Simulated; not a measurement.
# What is wrong with this input? (TiO$_{2}$)

Someone meant to compute TiO$_{2}$ with r2SCAN, plane waves and PAW and wrote this input.

```yaml
crystal:
  lattice:
    - [2.706034, -2.706655, 0.0]
    - [2.706034, 2.706655, 0.0]
    - [-2.633531, 0.0, 4.796637]
  atoms:
    - { symbol: Ti, position: [0.13411, 0.86589, 0.25] }
    - { symbol: Ti, position: [0.86589, 0.13411, 0.75] }
    - { symbol: O, position: [0.331221, 0.088755, 0.667149] }
    - { symbol: O, position: [0.668779, 0.911245, 0.332851] }
    - { symbol: O, position: [0.911245, 0.668779, 0.832851] }
    - { symbol: O, position: [0.088755, 0.331221, 0.167149] }
basis:
  ecutwfc: 90
kpoints:
  mp_grid: { grid: [8, 8, 6] }
hamiltonian:
  xc: r2scan
scf:
  occupations: { method: gaussian, width: 0.02 }
  max_iter: 82
output:
  forces: true
  stress: true
  eigenvalues: true
```

Command:

```bash
dft run input.yaml --threads 1 --pin off --max-ram 2560MiB --backend cpu --events-out ev --progress --plain --runs-dir out
```

The program printed (HF is the Harris–Foulkes energy, dr2 the density residual in eV):

```text
Pseudopotential: Ti, paw, valence charge 12, recommended cutoff 500 eV (meta_gga)
Pseudopotential: O, paw, valence charge 6, recommended cutoff 500 eV (meta_gga)
Crystal: 6 atoms, lattice volume = 70.264 Å³
Basis set: ecut = 90 eV, 127 PW (Γ), exchange–correlation on 48×48×72 points (64 copies of the dense FFT grid, shifted against one another)
Bands: 30, of which v1, the nominal top of the filled ones, is band 24 counted from 1 (23 counted from 0)
Symmetry: 4 space group operations
Space group: C2/c (ITA 15), of the structure as read, at distance tolerance 4.1e-5 Å
k-points: 114 of 384
PAW frozen core: Ti, regenerated for the run's functional (the file was generated under x = pbe(κ = 0.804, μ = 0.2195), c = pbe(β = 0.0667))
PAW frozen core: O, regenerated for the run's functional (the file was generated under x = pbe(κ = 0.804, μ = 0.2195), c = pbe(β = 0.0667))
Initial density: superposition of atomic densities, corrected by the library's trained network
SCF iter   1: HF=-6962.776102 eV  Δρ=6.78e-1  dr2=1.94e2  dr2_τ=2.05e1
SCF iter   2: HF=-6874.093121 eV  Δρ=3.67e-1  dr2=5.57e1  dr2_τ=1.36e0
SCF iter   3: HF=-6838.871277 eV  Δρ=3.56e-2  dr2=7.71e-1  dr2_τ=6.12e-2
automatic band count: iteration 3 solves 29 bands in place of 30: the levels show a gap, and the empty bands left out lie too high to hold charge; the band table lists the bands solved (type scf.n_extra_bands for more)
SCF iter   4: HF=-6838.668648 eV  Δρ=5.94e-3  dr2=1.29e-2  dr2_τ=1.55e-3
   ...
automatic band count: iteration 5 solves 28 bands in place of 29: the levels show a gap, and the empty bands left out lie too high to hold charge; the band table lists the bands solved (type scf.n_extra_bands for more)
SCF iter   7: HF=-6838.678341 eV  Δρ=3.31e-5  dr2=6.89e-7  dr2_τ=1.83e-8
SCF iter   8: HF=-6838.678345 eV  Δρ=3.98e-6  dr2=8.55e-9  dr2_τ=1.91e-9
SCF iter   9: F=-6838.678345 eV  HF=-6838.678345 eV  Δρ=6.79e-7  dr2=1.96e-10  dr2_τ=1.40e-11
SCF 1 converged in 9 iterations: F = -6838.678345 eV  dr2 = 1.96e-10
SCF converged after 9 iterations
Free energy (F): -6838.678345 eV
E sigma→0 (E₀):  -6838.678345 eV
Fermi energy:    12.805586 eV
--- Forces (eV/Å), atoms counted from 1 ---
  atom   1  Ti     0.00000000    -1.61973305     0.00000000
  atom   2  Ti     0.00000000     1.61973305     0.00000000
  atom   3  O      1.09455364    -1.14169724    -1.82510806
  atom   4  O     -1.09455364     1.14169724     1.82510806
  atom   5  O     -1.09455364    -1.14169724     1.82510806
  atom   6  O      1.09455364     1.14169724    -1.82510806
--- Stress (GPa, compression-positive) ---
     -105.784434       0.000000      -6.596579
        0.000000     -98.279606       0.000000
       -6.596579       0.000000    -125.451596
  P = ⅓ Tr σ = -109.8385 GPa (-1098.385 kbar)
```

Problem. Which fault does the input hold?
A. No spin polarisation on a magnet
B. A cutoff far under the potentials' need
C. A Hubbard U on a shell that the atom lacks
D. Lattice vectors converted from bohr twice
E. A smearing that washes the moments out

Solution. B. The plane waves can't represent the pseudo-wavefunctions. The cure is the recommended cutoff.

Fix (which also takes the iteration limit of the reference run):

```diff
 basis:
-  ecutwfc: 90
+  ecutwfc: 500
 scf:
-  max_iter: 82
```

Result of the mended run: a pressure of -6.36 GPa, a largest force of 0.228 eV/Å, a gap on the mesh of 2.44 eV. The faulty run's energy lay 75.66 eV per atom higher.

The mended run took 44 s on 1 thread of Arm Neoverse V1, on a shared host, peak memory 0.63 GiB.